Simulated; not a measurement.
# CuF2 (I4/mmm): settings compared, part 2 of 2

The steps go on from the part before.

## Step 3: Single point, r2SCAN, 26.05 Å³/atom (volume scaled by 0.94)

input.yaml

```yaml
crystal:
  lattice:
    - [-1.8282985337, 1.8282985337, 5.8451227193]
    - [1.8282985337, -1.8282985337, 5.8451227193]
    - [1.8282985337, 1.8282985337, -5.8451227193]
  atoms:
    - { symbol: Cu, position: [0.0, 0.0, 0.0] }
    - { symbol: F, position: [0.0, 0.5, 0.5] }
    - { symbol: F, position: [0.5, 0.0, 0.5] }
hamiltonian:
  xc: r2scan
  pseudopotentials: { kind: paw }
kpoints:
  mp_grid: { grid: [10, 10, 10] }
scf:
  occupations: { method: fermi_dirac, width: 0.05 }
output:
  forces: true
  stress: true
  eigenvalues: true
```

Potentials or basis: built-in PAW.

Run with:

```bash
> dft run input.yaml --threads 2 --pin off --max-ram 5632MiB --backend cpu --events-out ev --progress --plain --runs-dir out
```

Log:

```text
Warning: RAYON_NUM_THREADS=2 ignored (pool sized by the plan → 2); use --threads N
basis.fft_grid_basis auto: the FFT boxes are laid along the combinations [[1, 0, 1], [0, 1, 1], [0, 0, 1]] of the cell's own vectors, 3.657, 3.657 and 6.391 Å long. The dense box has 27×27×48 points. Along the cell's own vectors, as sized, it would have 48×48×48, 3.16 times as many. Of the 16 symmetry operations that the crystal satisfies within crystal.symmetry.tolerance (time reversal apart; of a slab, those that keep its plane) the dense box along the cell's own vectors carries 16, and the one as laid loses 12 of those. basis.fft_grid_basis: typed keeps the cell's own vectors: state it where this run's energies or levels are differenced outside the engine with another run's, or held beside a run that keeps those vectors.
Engine: dft, aarch64-unknown-linux-gnu
Pseudopotentials: kind: paw
Pseudopotential: Cu, paw, valence charge 19, recommended cutoff 500 eV (meta_gga), Cu.paw
Pseudopotential: F, paw, valence charge 7, recommended cutoff 500 eV (meta_gga), F.paw
Functional definition: r2SCAN
  parameter k0 = 0.174
  parameter k1 = 0.065
[... 58 lines left out ...]
--- Stress (GPa, compression-positive) ---
        2.776885       0.000000       0.000000
        0.000000       2.776885       0.000000
        0.000000      -0.000000      -0.032099
  P = ⅓ Tr σ = 1.8406 GPa (18.406 kbar)
--- Band table (eV; the first three rows and the last of 102) ---
  k-point 0: bands = ["-116.8131", "-72.8614", "-72.8614", "-72.1985", "-25.4634", "-24.6844", "-6.7185", "-6.7185", "-5.4609", "-4.3007", "-4.0280", "-4.0280", "-3.3460", "-2.8460", "-2.8460", "-2.5860", "-2.2549", "3.0668", "7.0227", "7.9075", "12.0903"]
  k-point 1: bands = ["-116.8131", "-72.8615", "-72.8615", "-72.1985", "-25.4107", "-24.7031", "-6.9235", "-6.8223", "-5.4698", "-4.6003", "-4.4868", "-4.0851", "-2.9924", "-2.7490", "-2.6734", "-2.5306", "-1.8432", "3.3887", "7.0892", "8.1893", "11.9786"]
  k-point 2: bands = ["-116.8131", "-72.8617", "-72.8617", "-72.1985", "-25.2696", "-24.7515", "-7.4439", "-7.1081", "-5.4924", "-5.4892", "-4.8558", "-4.0003", "-2.5736", "-2.4903", "-2.4195", "-2.3394", "-0.9557", "4.2411", "7.2308", "8.9379", "10.9676"]
  k-point 101: bands = ["-116.8131", "-72.8614", "-72.8614", "-72.1985", "-25.4633", "-24.6844", "-6.7187", "-6.7187", "-5.4809", "-4.2994", "-4.0280", "-4.0280", "-3.3460", "-2.8457", "-2.8457", "-2.5700", "-2.2549", "4.0923", "4.4439", "11.0517", "11.7228"]
```

Run time: 14 s. Hardware: 2 threads of Arm Neoverse V1, shared host; peak memory 0.6 GiB.

Results:

```yaml
Free_energy: -8249.6264 eV
Pressure: 1.8 GPa
Band_gap_on_the_k_mesh: none (metal or under the smearing width)
```

Caveat: an odd number of electrons without spin polarisation forces a metal; a magnetic or distorted state may lie lower; the run has no spin polarisation; semilocal functionals often make such compounds metallic where correlation or magnetic order opens a gap, which also shifts bond lengths; the PAW data sets come from PBE, with cores solved anew for the run's functional, which leaves a small shift of forces and pressure.

## Step 4: Single point, r2SCAN, 26.61 Å³/atom (volume scaled by 0.96)

input.yaml, as its differences from that of step 3:

```diff
@@ -2,5 +2,5 @@
   lattice:
-    - [-1.8282985337, 1.8282985337, 5.8451227193]
-    - [1.8282985337, -1.8282985337, 5.8451227193]
-    - [1.8282985337, 1.8282985337, -5.8451227193]
+    - [-1.8411742997, 1.8411742997, 5.8862869116]
+    - [1.8411742997, -1.8411742997, 5.8862869116]
+    - [1.8411742997, 1.8411742997, -5.8862869116]
   atoms:
@@ -20 +20,5 @@
   eigenvalues: true
+  write_density: true
+  write_potential: true
+  elf: true
+  volumetric_format: npy
```

Run with:

```bash
> dft run input.yaml --threads 2 --pin off --max-ram 5632MiB --backend cpu --events-out ev --progress --plain --runs-dir out
```

Run time: 22 s. Hardware: 2 threads of Arm Neoverse V1, shared host; peak memory 0.69 GiB.

It converged, with:

```
Free energy            : -8249.6395 eV
Pressure               : 0.7 GPa
Band gap on the k mesh : none (metal or under the smearing width)
```

Caveat: an odd number of electrons without spin polarisation forces a metal; a magnetic or distorted state may lie lower; the run has no spin polarisation; semilocal functionals often make such compounds metallic where correlation or magnetic order opens a gap, which also shifts bond lengths; the PAW data sets come from PBE, with cores solved anew for the run's functional, which leaves a small shift of forces and pressure.

## Step 5: Single point, r2SCAN, 27.16 Å³/atom (volume scaled by 0.98)

input.yaml

```yaml
crystal:
  lattice:
    - [-1.8538724548, 1.8538724548, 5.9268832766]
    - [1.8538724548, -1.8538724548, 5.9268832766]
    - [1.8538724548, 1.8538724548, -5.9268832766]
  atoms:
    - { symbol: Cu, position: [0.0, 0.0, 0.0] }
    - { symbol: F, position: [0.0, 0.5, 0.5] }
    - { symbol: F, position: [0.5, 0.0, 0.5] }
hamiltonian:
  xc: r2scan
  pseudopotentials: { kind: paw }
kpoints:
  mp_grid: { grid: [10, 10, 10] }
scf:
  occupations: { method: fermi_dirac, width: 0.05 }
output:
  forces: true
  stress: true
  eigenvalues: true
```

Run with:

```bash
> dft run input.yaml --threads 2 --pin off --max-ram 5632MiB --backend cpu --events-out ev --progress --plain --runs-dir out
```

Wall time 15 s (2 threads of Arm Neoverse V1, shared host); peak memory 0.64 GiB.

The run converged. Its results:

| Item | Value |
| --- | --- |
| Free energy | -8249.6417 eV |
| Pressure | -0.3 GPa |
| Band gap on the k mesh | none (metal or under the smearing width) |

Caveat: an odd number of electrons without spin polarisation forces a metal; a magnetic or distorted state may lie lower; the run has no spin polarisation; semilocal functionals often make such compounds metallic where correlation or magnetic order opens a gap, which also shifts bond lengths; the PAW data sets come from PBE, with cores solved anew for the run's functional, which leaves a small shift of forces and pressure.

## Step 6: Single point, r2SCAN, 27.71 Å³/atom

input.yaml, as its differences from that of step 5:

```diff
@@ -2,5 +2,5 @@
   lattice:
-    - [-1.8538724548, 1.8538724548, 5.9268832766]
-    - [1.8538724548, -1.8538724548, 5.9268832766]
-    - [1.8538724548, 1.8538724548, -5.9268832766]
+    - [-1.866399, 1.866399, 5.966931]
+    - [1.866399, -1.866399, 5.966931]
+    - [1.866399, 1.866399, -5.966931]
   atoms:
```

Potentials or basis: built-in PAW.

Run with:

```bash
> dft run input.yaml --threads 2 --pin off --max-ram 5632MiB --backend cpu --events-out ev --progress --plain --runs-dir out
```

Wall time 15 s (2 threads of Arm Neoverse V1, shared host); peak memory 0.64 GiB.

The run converged. Its results:

```yaml
Free_energy: -8249.6340 eV
Pressure: -1.2 GPa
Band_gap_on_the_k_mesh: none (metal or under the smearing width)
```

Caveat: an odd number of electrons without spin polarisation forces a metal; a magnetic or distorted state may lie lower; the run has no spin polarisation; semilocal functionals often make such compounds metallic where correlation or magnetic order opens a gap, which also shifts bond lengths; the PAW data sets come from PBE, with cores solved anew for the run's functional, which leaves a small shift of forces and pressure.

## Step 7: Single point, r2SCAN, 28.27 Å³/atom (volume scaled by 1.02)

input.yaml, as its differences from that of step 6:

```diff
@@ -2,5 +2,5 @@
   lattice:
-    - [-1.866399, 1.866399, 5.966931]
-    - [1.866399, -1.866399, 5.966931]
-    - [1.866399, 1.866399, -5.966931]
+    - [-1.8787596185, 1.8787596185, 6.006448251]
+    - [1.8787596185, -1.8787596185, 6.006448251]
+    - [1.8787596185, 1.8787596185, -6.006448251]
   atoms:
@@ -20 +20,5 @@
   eigenvalues: true
+  write_density: true
+  write_potential: true
+  elf: true
+  volumetric_format: npy
```

Run with:

```bash
> dft run input.yaml --threads 2 --pin off --max-ram 5632MiB --backend cpu --events-out ev --progress --plain --runs-dir out
```

Wall time 26 s (2 threads of Arm Neoverse V1, shared host); peak memory 0.71 GiB.

Results (log left out):

| Quantity | Value |
| --- | --- |
| Free energy | -8249.6175 eV |
| Pressure | -2.0 GPa |
| Band gap on the k mesh | none (metal or under the smearing width) |

Caveat: an odd number of electrons without spin polarisation forces a metal; a magnetic or distorted state may lie lower; the run has no spin polarisation; semilocal functionals often make such compounds metallic where correlation or magnetic order opens a gap, which also shifts bond lengths; the PAW data sets come from PBE, with cores solved anew for the run's functional, which leaves a small shift of forces and pressure.

## Step 8: Single point, r2SCAN, 28.82 Å³/atom (volume scaled by 1.04)

input.yaml

```yaml
crystal:
  lattice:
    - [-1.8909596981, 1.8909596981, 6.0454522546]
    - [1.8909596981, -1.8909596981, 6.0454522546]
    - [1.8909596981, 1.8909596981, -6.0454522546]
  atoms:
    - { symbol: Cu, position: [0.0, 0.0, 0.0] }
    - { symbol: F, position: [0.0, 0.5, 0.5] }
    - { symbol: F, position: [0.5, 0.0, 0.5] }
hamiltonian:
  xc: r2scan
  pseudopotentials: { kind: paw }
kpoints:
  mp_grid: { grid: [10, 10, 10] }
scf:
  occupations: { method: fermi_dirac, width: 0.05 }
output:
  forces: true
  stress: true
  eigenvalues: true
```

Run with:

```bash
> dft run input.yaml --threads 2 --pin off --max-ram 5632MiB --backend cpu --events-out ev --progress --plain --runs-dir out
```

Wall time 15 s (2 threads of Arm Neoverse V1, shared host); peak memory 0.66 GiB.

The run converged. Its results:

- Free energy: -8249.5933 eV
- Pressure: -2.7 GPa
- Band gap on the k mesh: none (metal or under the smearing width)

Caveat: an odd number of electrons without spin polarisation forces a metal; a magnetic or distorted state may lie lower; the run has no spin polarisation; semilocal functionals often make such compounds metallic where correlation or magnetic order opens a gap, which also shifts bond lengths; the PAW data sets come from PBE, with cores solved anew for the run's functional, which leaves a small shift of forces and pressure.

## Step 9: Single point, r2SCAN, 29.38 Å³/atom (volume scaled by 1.06)

input.yaml, as its differences from that of step 8:

```diff
@@ -2,5 +2,5 @@
   lattice:
-    - [-1.8909596981, 1.8909596981, 6.0454522546]
-    - [1.8909596981, -1.8909596981, 6.0454522546]
-    - [1.8909596981, 1.8909596981, -6.0454522546]
+    - [-1.9030043522, 1.9030043522, 6.0839593581]
+    - [1.9030043522, -1.9030043522, 6.0839593581]
+    - [1.9030043522, 1.9030043522, -6.0839593581]
   atoms:
@@ -20 +20,5 @@
   eigenvalues: true
+  write_density: true
+  write_potential: true
+  elf: true
+  volumetric_format: npy
```

Potentials or basis: built-in PAW.

Run with:

```bash
> dft run input.yaml --threads 2 --pin off --max-ram 5632MiB --backend cpu --events-out ev --progress --plain --runs-dir out
```

Wall time 22 s (2 threads of Arm Neoverse V1, shared host); peak memory 0.73 GiB.

The run converged. Its results:

```
Free energy            : -8249.5621 eV
Pressure               : -3.3 GPa
Band gap on the k mesh : none (metal or under the smearing width)
```

Caveat: an odd number of electrons without spin polarisation forces a metal; a magnetic or distorted state may lie lower; the run has no spin polarisation; semilocal functionals often make such compounds metallic where correlation or magnetic order opens a gap, which also shifts bond lengths; the PAW data sets come from PBE, with cores solved anew for the run's functional, which leaves a small shift of forces and pressure.

## Step 10: Equation of state, r2SCAN

Potentials or basis: built-in PAW.

No new run: the results of the series are fitted here.

What came out:

```
Equilibrium volume                        : 26.99 Å³/atom
Bulk modulus at fixed shape and positions : 48 GPa
Pressure derivative of the bulk modulus   : 4.6
```

Energy against volume, from the lowest point:
```tsv
volume (Å³/atom)	energy (meV/atom)
26.051	5.09
26.605	0.71
27.160	0.00
27.714	2.57
28.268	8.05
28.823	16.14
29.377	26.53
```

Caveat: the cell was scaled at fixed shape and fractional positions, which overstates the stiffness of a crystal with free parameters, most of all of layers and chains; the PAW data sets were made with another functional, which shifts forces and pressure a little; the run has no spin polarisation.
